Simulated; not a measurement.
# What is wrong with this input? (ZrIr)

The input below was meant for crystalline ZrIr, with PBE, plane waves and PAW.

```yaml
crystal:
  lattice:
    - [3.318, 0.0, 0.0]
    - [0.0, 3.318, 0.0]
    - [0.0, 0.0, 3.318]
  atoms:
    - { symbol: Zr, position: [0.5, 0.5, 0.5] }
    - { symbol: Ir, position: [0.0, 0.0, 0.0] }
basis:
  ecutwfc: 420
kpoints:
  mp_grid: { grid: [12, 12, 12] }
hamiltonian:
  xc: pbe
scf:
  occupations: { method: gaussian, width: 0.1 }
output:
  forces: true
  stress: true
  eigenvalues: true
magnetization:
  spin_orbit: true
```

Output, shortened:

```text
Error: inconsistent input (magnetization.spin_orbit, magnetization.noncollinear): true requires noncollinear: true — spin–orbit coupling acts on 2-spinor wavefunctions; set both flags
```

Question: What is wrong, and how is it cured?

Answer: The fault is spin-orbit coupling without non-collinear spin. The coupling acts on two-component spinors. The cure is the spin-orbit key removed, as no coupling was intended (to keep it, non-collinear spin must be switched on).

The change to the input:

```diff
-magnetization:
-  spin_orbit: true
```

With the mended input the run converges and gives a pressure of -2.26 GPa, no gap.